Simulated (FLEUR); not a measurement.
Runs of FLEUR MaX-R8.1 (later development tree) on SrC2. The structure is tetragonal, space group I4/mmm (No. 139). The conventional cell has a = 4.114 Å, b = 4.114 Å, c = 6.766 Å, α = 90.00°, β = 90.00°, γ = 90.00°. Around Sr (site symmetry 4/mmm) lie 10 C at 2.79 to 2.97 Å. C (site symmetry 4mm) is surrounded by 1 C at 1.19 Å. 

```tsv
task	level	gmax	muffin-tin radii	max iterations	mixer history	density convergence	gap on the mesh (eV)
band structure	r2SCAN	20.2 1/bohr	Sr 2.14, C 1.04 bohr	80	30	0.0001 me/bohr^3	(a)
single point	PBEsol	20.8 1/bohr	Sr 2.14, C 1.01 bohr	60	15	1e-05 me/bohr^3	1.85
band structure	PBEsol	20.2 1/bohr	Sr 2.14, C 1.04 bohr	60	15	1e-05 me/bohr^3	1.85
band structure	LDA	20.2 1/bohr	Sr 2.14, C 1.04 bohr	60	15	1e-05 me/bohr^3	1.82
```

Alike in all rows: potentials or basis all-electron, FLAPW; no spin polarisation; cell as given; k mesh 9 × 9 × 9; smearing fermi-dirac 0.05 eV; kmax 6.3 1/bohr.

Problem. Estimate the missing entries.

Solution. (a) 2.29.

Caveats: core charge leaks out of the spheres, which shifts energies (some runs); the meta-GGA is that of a development version, with a GGA for the radial functions and cores and without core tails (some runs); an odd mesh through Γ misses points on the zone boundary, where band edges often lie (some runs); forces of over 1 eV/Å show positions far from the minimum, so gaps and moduli don't describe the material at rest (some runs).

A k mesh can miss the band edges, and the runs leave out spin-orbit coupling on Sr.

Not every run made on this cell is shown here.

Wall times with 3 atoms in the input: LDA band structure, 8.4 min; PBEsol band structure, 9.8 min; PBEsol single point, 12 min; r2SCAN band structure, 12 min. They ran on 4 MPI ranks of Arm Neoverse V1 or Arm Neoverse V2. Launch command of the longest: `inpgen -f crystal.txt -profile fastHighL; mpirun -n 4 fleur_MPI -pe_per_kpt 1; mpirun -n 4 fleur_MPI -pe_per_kpt 1 (bands)`. Each time covers all that its run computed. The hosts were shared with other jobs.
